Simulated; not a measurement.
This guess for AlCl3 is about to be relaxed.

```
Al Cl
1.0
     4.00236    0.00000    0.00000
    -2.00118    3.46615    0.00000
     0.00000    0.00000    8.53174
Al Cl
1 3
Cartesian
  2.0012 1.1554 8.1973
  0.9670 1.7525 6.3789
  0.0000 3.4273 6.3789
  -0.9670 1.7525 6.3789
```

Method: DFT PBE, scalar-relativistic, plane waves, PAW. Cutoff 420 eV, Gaussian smearing, Γ-centred meshes. Cell and atoms relax first on a coarse mesh and then on a converged one. In between, the cell is made exact in the group found at 0.06 Å. The steps can't lower the symmetry of their start. No spin polarisation.

A guess keeps its type if space group and coordination stay and the shape of the cell changes little (axis ratios within about 15 %, angles within 6°); the volume may change.

Q: Will the relaxed cell still be of the starting type?

A: It doesn't keep its type. The symmetry goes from P3m1 (No. 156) to P-6m2 (No. 187). The volume per atom grows by 165.5 %, from 29.6 to 78.6 Å³. The shortest distance goes from 1.93 Å (Cl–Cl) to 2.08 Å (Al–Cl). Counting neighbours within 15 % of an atom's shortest distance, the start has Al 3, Cl 5 and the end Al 3, Cl 1. In detail, at the end around Al lie 3 Cl at 2.08 Å; Cl has 1 Al at 2.08 Å.

```cif
data_structure
_symmetry_space_group_name_H-M 'P-6m2'
_symmetry_Int_Tables_number 187
_cell_length_a 7.7021
_cell_length_b 7.7021
_cell_length_c 6.1179
_cell_angle_alpha 90.000
_cell_angle_beta 90.000
_cell_angle_gamma 120.000
_cell_volume 314.30
loop_
_atom_site_label
_atom_site_type_symbol
_atom_site_symmetry_multiplicity
_atom_site_Wyckoff_symbol
_atom_site_fract_x
_atom_site_fract_y
_atom_site_fract_z
_atom_site_occupancy
Al1 Al 1 f 0.66667 0.33333 0.50000 1
Cl1 Cl 3 k 0.51064 0.48936 0.50000 1
```

The last run used a 6×6×4 mesh (in the run's order of axes) for its 4-atom cell and Gaussian smearing of 0.02 eV. Weakly bound directions are ill-defined at this level, which has no dispersion term. A structure relaxed within its symmetry needn't be a true minimum. Another cell of AlCl3 relaxed alike, in C2/m (a cell as deposited in COD), lies 175 meV/atom lower, so this cell isn't the stable form at this level.

Wall times, where recorded: PBE single point (4 atoms), 5.9 s; PBE cell relaxation (5 runs, 4 to 8 atoms), 15 s to 2.9 min each. They ran on one thread of Intel Xeon at 2.5 GHz (Skylake/Cascade Lake). Launch command: `dft run input.yaml --threads 1 --pin off --max-ram 2560MiB --backend cpu --events-out ev --progress --plain --runs-dir out`. This isn't a like-for-like benchmark. The hosts were shared, so the times are rough. The program was a development build.
